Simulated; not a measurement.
BaNiF$_{4}$: does the functional change the magnetic order?

```
CELL_PARAMETERS angstrom
2.07955 -7.24600 0.00000
2.07955 7.24600 0.00000
0.00000 0.00000 5.80780
ATOMIC_POSITIONS crystal
Ba 0.85419 0.14581 0.75583
Ba 0.14581 0.85419 0.25583
Ni 0.58784 0.41216 0.71950
Ni 0.41216 0.58784 0.21950
F 0.69800 0.30200 0.51740
F 0.30200 0.69800 0.01740
F 0.66710 0.33290 0.98930
F 0.33290 0.66710 0.48930
F 0.47570 0.52430 0.90610
F 0.52430 0.47570 0.40610
F 0.07980 0.92020 0.71470
F 0.92020 0.07980 0.21470
```

The same starts (parallel, antiparallel patterns that fit this cell, and no moments) were run with plane-wave PAW DFT (atoms fixed, collinear spin, no spin-orbit coupling; 6×6×4 Γ-centred mesh, fermi-dirac occupations of width 0.050 eV) at these levels: r2SCAN, 500 eV; r2SCAN with U_eff = 2.5 eV on Ni d (all-electron-ortho-atomic projectors), 500 eV.

Task: How do order, exchange and moments depend on the level?

Result: The runs give, at zero smearing:

```
     level               lowest state  mean moment on Ni (μB)  parallel less best compensated antiparallel (meV per Ni)  gain over no moments (meV per Ni)
    r2SCAN  antiparallel, compensated                    1.70                                                       +18                               1634
r2SCAN + U  antiparallel, compensated                    1.73                                                       +12                               2549
```

Site moments are taken in small spheres that don't touch (radius about 0.4 of the atom's shortest bond), so those of the magnetic atoms read low. Both levels favour antiparallel moments: the difference runs from +12 to +18 meV per Ni. The U weakens the coupling, as expected where exchange goes by hopping and scales with the inverse of the on-site repulsion.

The cell is that of a Crystallography Open Database entry, unchanged.

Caveats: only orders that fit this cell were tried, so the true order may need a larger cell or canted moments; atoms and cell are held at the entry's values; differences under about 5 meV per magnetic atom weren't tested against a denser mesh or another U, and are taken as unresolved; the U is a value in common use, not computed for this crystal; the state without moments isn't the paramagnet, so the last column is no ordering energy, and a U inflates it.
